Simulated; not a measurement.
Theory: DFT PBE, scalar-relativistic, plane waves, PAW. Settings: cutoff 420 eV, Γ-centred meshes spaced at most about 0.3 Å⁻¹ (2π included), Gaussian smearing. No spin polarisation.

Temperature and zero-point effects are left out.

**Question.** Order these relaxed structures of ZnCd3S4 by energy, lowest first, with the energy over the lowest of them.
A.

```
CELL_PARAMETERS angstrom
4.08704 0.00000 0.00000
0.00000 4.08704 0.00000
0.00000 0.00000 11.70780
ATOMIC_POSITIONS crystal
Zn 0.00000 0.00000 0.00000
Cd 0.50000 0.50000 0.23825
Cd 0.00000 0.00000 0.50000
Cd 0.50000 0.50000 0.76175
S 0.50000 0.00000 0.36912
S 0.00000 0.50000 0.63088
S 0.50000 0.00000 0.89306
S 0.00000 0.50000 0.10694
```

B.

```
CELL_PARAMETERS angstrom
4.10001 0.00000 0.00000
-2.05000 3.55071 0.00000
0.00000 0.00000 13.48399
ATOMIC_POSITIONS crystal
Zn 0.33333 0.66667 0.50240
Cd 0.33333 0.66667 0.00345
Cd 0.66667 0.33333 0.26199
Cd 0.66667 0.33333 0.74513
S 0.33333 0.66667 0.19298
S 0.33333 0.66667 0.67710
S 0.66667 0.33333 0.45225
S 0.66667 0.33333 0.93470
```

**Answer.** A (0 meV/atom), B (10 meV/atom). Forms: A P-4m2; B P3m1. Counting S atoms around Cd and Zn (those within 1.25 times the shortest such distance or 1.15 times the sum of covalent radii): A has Zn 4, Cd 4; B has Zn 4, Cd 4. Both come from invented guesses. Shaken at random and relaxed again, A came back.

Cells without such a test can be saddle points. Some types were kept out of the candidates beforehand, so the set may lack a known form.
